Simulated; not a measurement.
¹⁷O nuclear quadrupole resonance in SnO2

Cell: a Materials Project structure (computed, not necessarily an observed phase), taken as it stands.

```
Sn O
1.0
    -3.24890    3.41447    3.41402
     3.24890   -3.41447    3.41402
     3.24890    3.41447   -3.41402
Sn O
4 8
Direct
  0.99640 0.24640 0.75000
  0.00360 0.75360 0.25000
  0.50000 0.50000 0.50000
  0.50000 0.00000 0.00000
  0.19350 0.19623 0.50272
  0.69756 0.75406 0.94351
  0.19350 0.69078 0.99728
  0.31056 0.75406 0.55649
  0.68944 0.24594 0.44350
  0.30244 0.24594 0.05649
  0.80650 0.30922 0.00272
  0.80650 0.80377 0.49728
```

Sites (sets of like atoms) are named by element and the number of their first atom in this list.

The numbers come from a DFT calculation (PBE, plane waves and PAW (field gradients read without the response of the frozen cores, which leaves them typically 4 to 6 % off), scalar-relativistic, 420 eV cutoff, Γ-centred 5×5×5 k-points, Fermi–Dirac smearing 0.02 eV).

¹⁷O: I = 5/2, Q = -25.58 mb (year-2017 value). Static lattice, zero field.

(1) The simulated lines lie at 1.10, 2.14 MHz. What are |C_Q|, η and |V_zz| at O?

## Answers

(1) For I = 5/2 and η = 0 the lines are 3|C_Q|/20 and twice that; η pulls their ratio below 2. Here |C_Q| = 7.17 MHz, η = 0.13 and |V_zz| = 11.59 × 10²¹ V/m². The calculation gives V_zz negative; the lines don't show the sign. The site has 3 Sn at 2.09–2.10 Å.

At O V_zz stands upright on the plane through its three neighbours (within 1°).

Without spin–orbit coupling (the program notes it for Sn) the gradients can shift by some per cent, and by up to a factor of two, as the program warns.

Hardware: 1 thread of Intel Xeon Platinum 8375C CPU @ 2.90GHz (Ice Lake) (x86_64; 16 cores open to the job, memory cap 3.0 GiB, no GPU), a shared host with a load of 0.6 a core. Wall time 22 s, CPU time 22 s, peak memory 0.57 GiB.
